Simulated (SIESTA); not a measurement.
ThP:

```xyz
2
Lattice="0.0000 2.9120 2.9120 2.9120 0.0000 2.9120 2.9120 2.9120 0.0000" Properties=species:S:1:pos:R:3 pbc="T T T"
Th    2.9120    2.9120    2.9120
P     0.0000    0.0000    0.0000
```

```yaml
Program: SIESTA 5.4.2
Task: relaxation of cell and atoms
Functional: PBE
Potentials_or_basis: SG15 1.2 with unnamed-code NC actinides (PBE files) or PseudoDojo by element
Basis: DZP (energy shift 0.003 Ry; two zetas on semicore shells)
Grid_cutoff: 800 Ry
Energy_shift: 0.003 Ry
k_mesh: 6 × 6 × 6
Occupations: fermi-dirac, width 0.05 eV
Spin: no spin polarisation
```

At the start: pressure 7.8 GPa; volume 24.69 Å³/atom.

Task: Where does the relaxation end?

Result: Over 5 steps the energy falls by 42.7 meV/atom and the volume is 26.64 Å³/atom (+7.9 %); space group Fm-3m (No. 225, to 0.05 Å).

Step by step:
| step | energy change (eV) | largest force (eV/Å) | pressure (GPa) | volume (Å³) |
| --- | --- | --- | --- | --- |
| 1 | 0.0000 | 0.0000 | 7.84 | 49.39 |
| 2 | -0.0136 | 0.0000 | 6.82 | 49.68 |
| 3 | -0.0742 | 0.0000 | 2.76 | 51.77 |
| 4 | -0.0853 | 0.0000 | 0.12 | 53.20 |
| 5 | -0.0854 | 0.0000 | -0.03 | 53.27 |

Final structure:
```
CELL_PARAMETERS angstrom
0.00004 2.98646 2.98646
2.98646 0.00004 2.98646
2.98646 2.98646 0.00004
ATOMIC_POSITIONS crystal
Th 0.50000 0.50000 0.50000
P 0.00000 0.00000 0.00000
```

Caveat: short orbitals over semicore shells can move pressures by several GPa; the basis of atomic orbitals isn't converged, which shifts pressures, moduli and gaps.

Timing: the PBE cell relaxation behind this (2 atoms in its input) took 4.2 min on one thread of Arm Neoverse V2. Launch command: `siesta ThP.fdf > ThP.out 2>&1`. The host was shared with other jobs, which can slow a run.
